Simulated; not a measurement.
# RbErS2: equation of state with PBE

The system is RbErS2.

```
Er Rb S
1.0
     2.01300    1.16221    7.60067
    -2.01300    1.16221    7.60067
     0.00000   -2.32441    7.60067
Er Rb S
1 1 2
Cartesian
  0.0000 0.0000 11.4010
  0.0000 0.0000 0.0000
  0.0000 0.0000 17.5325
  0.0000 0.0000 5.2695
```

```
Program             : unnamed code
Task                : equation of state
Functional          : PBE
Potentials or basis : built-in PAW
Cutoff              : 420 eV
Density cutoff      : 1680 eV
k mesh              : 8 × 8 × 8
Occupations         : fermi-dirac, width 0.05 eV
Spin                : collinear spin, ferromagnetic start
Starting moments    : [3.0, 0.0, 0.0, 0.0] μB
```

```yaml
Equilibrium_volume: 27.32 Å³/atom
Bulk_modulus_at_fixed_shape_and_positions: 47 GPa
Pressure_derivative_of_the_bulk_modulus: 4.3
```

Energy against volume, from the lowest point:
| volume (Å³/atom) | energy (meV/atom) |
| --- | --- |
| 25.073 | 31.88 |
| 25.606 | 17.83 |
| 26.139 | 8.12 |
| 26.673 | 2.31 |
| 27.206 | 0.00 |
| 27.740 | 0.85 |
| 28.273 | 4.55 |

All runs of the series together: 9.5 min on 2 threads of INTEL(R) XEON(R) PLATINUM 8581C CPU @ 2.10GHz (Emerald Rapids), on a shared host.

Caveat: the cell was scaled at fixed shape and fractional positions, which overstates the stiffness of a crystal with free parameters, most of all of layers and chains; without U or exact exchange the f levels are misplaced, which can close gaps and shift moments and volumes. The state reached can hang on the start; a lower one may exist.
